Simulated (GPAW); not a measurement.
Runs of GPAW 26.7.0 on GaAs. Symmetry: P6_3mc, No. 186, hexagonal system. Conventional cell: a = 3.994 Å, b = 3.994 Å, c = 6.586 Å, α = 90.00°, β = 90.00°, γ = 120.00°. Around As (site symmetry 3m) lie 4 Ga at 2.45 to 2.46 Å. Ga (site symmetry 3m) is surrounded by 4 As at 2.45 to 2.46 Å. Measurements of this composition are mostly on another form, of space group No. 216.

```csv
task,level,potentials or basis,cell,smearing,optimizer,fmax,max steps,convergence,gap on the mesh (eV),pressure (GPa),relaxed volume (Å³/atom),largest force (eV/Å)
relaxation of cell and atoms,PBE+D3(BJ),"GPAW PAW data sets (gpaw-data 1.2.1), pw",relaxed,fermi-dirac 0.05 eV,LBFGS,0.01 eV/Å,100,density=1e-05 forces=0.0001,0.39,0.0,23.17,-
single point,PBE,"GPAW PAW data sets (gpaw-data 1.2.1), pw",as given,gaussian 0.028 eV,-,-,-,-,0.54,3.8,-,0.02
single point,PBE,"GPAW PAW data sets (gpaw-data 1.2.1), pw",as given,gaussian 0.022 eV,-,-,-,-,0.54,3.8,-,0.02
single point,PBE,"GPAW PAW data sets (gpaw-data 1.2.1), pw",as given,gaussian 0.027 eV,-,-,-,-,0.54,3.8,-,0.02
single point,PBE,"GPAW PAW data sets (gpaw-data 1.2.1), pw",as given,gaussian 0.025 eV,-,-,-,-,0.54,3.8,-,0.02
relaxation of cell and atoms,RPBE+D4,"the program's PAW data sets (release 1.2.1) made for this functional, pw",relaxed,fermi-dirac 0.05 eV,BFGS,0.01 eV/Å,40,density=1e-05 forces=0.0001,0.70,0.0,(b),-
single point,PBE,"GPAW PAW data sets (gpaw-data 1.2.1), pw",as given,gaussian 0.026 eV,-,-,-,-,0.54,3.8,-,0.02
relaxation of cell and atoms,revPBE+D3(BJ),"the program's PAW data sets (release 1.2.1) made for this functional, pw",relaxed,fermi-dirac 0.05 eV,LBFGS,0.05 eV/Å,40,density=1e-05 forces=0.0001,(a),0.1,22.84,0.02
single point,PBE,"GPAW PAW data sets (gpaw-data 1.2.1), pw",as given,gaussian 0.023 eV,-,-,-,-,0.54,3.8,-,0.02
single point,PBE,"GPAW PAW data sets (gpaw-data 1.2.1), pw",as given,gaussian 0.024 eV,-,-,-,-,0.54,3.8,-,0.02
```

Alike in all rows: no spin polarisation; k mesh 8 × 8 × 4; cutoff (eV) 600.

Question: Fill in the values left out.

Answer: (a) 0.58; (b) 22.60.

Caveats: the real-space grid changes only in steps as the cell moves (some runs).

A k mesh can miss the band edges, and the runs leave out spin-orbit coupling on As, Ga.

Wall times with 4 atoms in the input: PBE single point (7 runs), 37 to 39 s each; revPBE+D3(BJ) cell relaxation, 87 s; PBE+D3(BJ) cell relaxation, 2.6 min; RPBE+D4 cell relaxation, 4 min. They ran on one thread of Arm Neoverse V1. This isn't a like-for-like benchmark. The hosts were shared, so the times are rough.
